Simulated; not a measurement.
Debugging a comparison of functionals at one structure of CdSe, space group P6_3mc (Python API).

`xc_cdse.py`
```python
"""Functional comparison for CdSe (totals differ with the potentials too)."""

import dft as az
from tabulate import tabulate

xtal = (
    az.Lattice.from_parameters(4.3, 4.3, 7.02, alpha=90, beta=90, gamma=120)
    .space_group(186)
    .atom("Cd", [1 / 3, 2 / 3, 0.0])
    .atom("Se", [1 / 3, 2 / 3, 0.385])
)

job = (
    xtal.calculation()
    .pseudopotentials("paw")
    .kpoints(6, 6, 4)
    .occupations(az.OccupationsMethod.METHFESSEL_PAXTON)
    .basis(550)
    .forces()
    .stress()
)

rows = []
for value in ["r2scan", "rpbe", "blyp", "pbe", "revpbe"]:
    r = job.functional(value).run(threads=1, pin="off").report
    rows.append((value, r["free_energy_ev"] / len(r["lattice"]["sites"]), r.n_iterations, sum(r["stress_gpa"][i][i] for i in range(3)) / 3, max(abs(f) for row in r["forces_ev_ang"] for f in row), r["n_kpoints"]))

print(tabulate(rows, headers=["functional", "F/atom (eV)", "iterations", "P (GPa)", "max component (eV/A)", "k-points"], floatfmt=".4f", tablefmt="simple"))
```

```console
$ python xc_cdse.py
Traceback (most recent call last):
  File "xc_cdse.py", line 26, in <module>
    rows.append((value, r["free_energy_ev"] / len(r["lattice"]["sites"]), r.n_iterations, sum(r["stress_gpa"][i][i] for i in range(3)) / 3, max(abs(f) for row in r["forces_ev_ang"] for f in row), r["n_kpoints"]))
                                                                          ^^^^^^^^^^^^^^
AttributeError: 'dict' object has no attribute 'n_iterations'
$ echo $?
1
```

Why does it end like this?

The fault: the report is a dict and is read by key. The correction:

```diff
--- before
+++ after
@@ -25,3 +25,3 @@
     r = job.functional(value).run(threads=1, pin="off").report
-    rows.append((value, r["free_energy_ev"] / len(r["lattice"]["sites"]), r.n_iterations, sum(r["stress_gpa"][i][i] for i in range(3)) / 3, max(abs(f) for row in r["forces_ev_ang"] for f in row), r["n_kpoints"]))
+    rows.append((value, r["free_energy_ev"] / len(r["lattice"]["sites"]), r["n_iterations"], sum(r["stress_gpa"][i][i] for i in range(3)) / 3, max(abs(f) for row in r["forces_ev_ang"] for f in row), r["n_kpoints"]))
```

With that change:

```console
$ python xc_cdse.py
functional      F/atom (eV)    iterations    P (GPa)    max component (eV/A)    k-points
------------  -------------  ------------  ---------  ----------------------  ----------
r2scan           -6873.9101             7     1.5702                  0.2792          21
rpbe             -6869.5320             7     4.9985                  0.2887          21
blyp             -6875.7562             7     5.9198                  0.3057          21
pbe              -6862.3784             7     3.0163                  0.2829          21
revpbe           -6867.4734             7     4.4635                  0.2869          21
```

Caveats:
- Of the deposited cell: the entry's cell lengths or inner coordinates differ somewhat from later room-temperature determinations.
- Pressure is positive in compression.
- The starting cell is as deposited in a crystallographic database; the results hold for this polymorph, which needn't be the stable one.
- Total energies of different functionals can't be compared; pressures, moments and gaps at this one structure can.
- Timing: 46 s on 1 thread of Intel(R) Xeon(R) Processor @ 2.30GHz, with other jobs on the host, peak memory 0.83 GiB.
